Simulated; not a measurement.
# An elastic constant from a strain scan in WN₂

All numbers below come from DFT PBEsol, scalar-relativistic, plane waves, PAW. Settings: plane waves to 420 eV, k-mesh 12×12×4 (Γ-centred), Gaussian smearing 0.05 eV. Spin–orbit coupling is left out, which can shift energies with elements as heavy as these. No spin polarisation. Energies are free energies at this smearing, counted from the undisturbed cell; pressure is positive in compression.

Reference structure (relaxed at this level; it needn't be the usual structure):

```
W N
1.0
     2.90152    0.00000    0.00000
    -1.45076    2.51279    0.00000
     0.00000    0.00000    7.73960
W N
2 4
Direct
  0.33333 0.66667 0.75000
  0.66667 0.33333 0.25000
  0.00000 0.00000 0.90987
  0.00000 0.00000 0.09013
  0.00000 0.00000 0.40987
  0.00000 0.00000 0.59013
```

The cell is strained by ε times the Voigt pattern (0, 0, 0, 0, 1, 0) (xx, yy, zz, yz, xz, xy; engineering shear) with fractional coordinates fixed. The cell holds 6 atoms in V0 = 56.43 Å³. The stress column is τ = (1/V0) dE/dε, got from the stress tensor σ (compression positive) at each point as −det(1 + εP) σ : P(1 + εP)⁻¹, with P the pattern as a tensor.

```
      ε  ΔE (meV/atom)  τ (GPa)
-0.0175          2.647   -5.180
-0.0150          1.940   -4.440
-0.0125          1.347   -3.700
-0.0100          0.860   -2.960
-0.0075          0.486   -2.220
-0.0050          0.213   -1.480
-0.0025          0.049   -0.740
 0.0000          0.000    0.000
 0.0025          0.049    0.740
 0.0050          0.213    1.480
 0.0075          0.486    2.220
 0.0100          0.860    2.960
 0.0125          1.347    3.700
 0.0150          1.940    4.440
 0.0175          2.647    5.180
 0.0200              ?        ?
```

**Question.** Which combination of elastic constants does this scan measure, and how large is it?

**Answer.** For small ε, τ = τ0 + Kε with K = pᵀCp, which for this pattern is C55 in the Cartesian frame shown. The parabola through τ at ε = -0.0025, 0 and 0.0025 has slope K = 296 GPa at zero. The energies per cell, E = NΔE, of the wider pair ε = ±0.0175 give K = 2[E(ε₊)/ε₊ − E(ε₋)/ε₋]/[(ε₊ − ε₋)V0] = 294 GPa, in agreement. These are clamped-ion values.

**Question.** Predict the withheld row at ε = 0.0200 from the harmonic law, and compare.

**Answer.** ΔE = V0(τ0 ε + Kε²/2)/N = 3.474 meV/atom and τ = 5.92 GPa. The calculation gives 3.464 meV/atom and 5.92 GPa, a miss of 0.3 % of the harmonic energy, so the harmonic law still holds here.

Forces appear on the atoms along this scan, and letting them relax would lower the energy and soften the response.

Cost: 9 runs of about 1.6 core-minutes in all, on Intel Xeon Platinum 8375C (Ice Lake) (shared hosts).